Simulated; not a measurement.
**Exact exchange in CeThO4: computed gaps and pressures at one geometry**

```cif
data_structure
_symmetry_space_group_name_H-M 'P4/mmm'
_symmetry_Int_Tables_number 123
_cell_length_a 3.9208
_cell_length_b 3.9208
_cell_length_c 5.5416
_cell_angle_alpha 90.000
_cell_angle_beta 90.000
_cell_angle_gamma 90.000
_cell_volume 85.19
loop_
_atom_site_label
_atom_site_type_symbol
_atom_site_symmetry_multiplicity
_atom_site_Wyckoff_symbol
_atom_site_fract_x
_atom_site_fract_y
_atom_site_fract_z
_atom_site_occupancy
Ce1 Ce 1 d 0.50000 0.50000 0.50000 1
O1 O 4 i 0.00000 0.50000 0.74629 1
Th1 Th 1 a 0.00000 0.00000 0.00000 1
```

All runs: unnamed code, plane waves and PAW, scalar-relativistic (no spin–orbit coupling), 4×4×2 k-mesh, Gaussian smearing of 0.05 eV, no spin polarisation. Semilocal reference PBE: gap 1.68 eV, pressure 0.0 GPa. The hybrids carry no U.

Task: Order these functionals by the gap that they give, smallest first.
A. PBE0-type hybrid with an exact-exchange fraction taken as 1/ε∞
B. PBE0-type hybrid with an exact-exchange fraction of 0.4
C. r2SCAN50
D. LC-wPBE

Result: A (3.05 eV), B (5.60 eV), C (6.94 eV), D (8.33 eV).

Task: What are the full results?

Result: 
| functional | gap | pressure (GPa) | cutoff (eV) | core-seconds |
| --- | --- | --- | --- | --- |
| PBE0-type hybrid with an exact-exchange fraction taken as 1/ε∞ | 3.05 eV | -3.4 | 420 | 110 |
| PBE0-type hybrid with an exact-exchange fraction of 0.4 | 5.60 eV | -8.0 | 420 | 69 |
| r2SCAN50 | 6.94 eV | -9.1 | 500 | 120 |
| LC-wPBE | 8.33 eV | -6.5 | 420 | 89 |

In the PBE0 form the gap grows almost linearly with the exact-exchange fraction, by 0.99 eV for each tenth. The dielectric-dependent PBE0 form takes the fraction 0.156 = 1/ε∞, that is ε∞ = 6.4. On shared hosts the hybrid runs at the reference's cutoff took roughly 16 to 26 times the core time of the semilocal one on the same mesh, with some more bands.

Caveats: at least one run has a pressure over 8 GPa or diagonal stresses over 5 GPa apart; core times come from shared hosts and scatter; functionals with much or all of the long-range exchange (Hartree–Fock, LC-wPBE, CAM-B3LYP) overshoot the gaps of most solids, bar the widest; gaps are read on a coarse mesh; its cell was relaxed in this study with PBE, without a dispersion term; stress loosely converged; the structure was taken from the Materials Project database, whose cells are computed, and wasn't matched to a measured crystal.

Hardware used for the timed runs behind this: 8 threads of Arm Neoverse V2. The machines were shared with other jobs. The program was a development build.
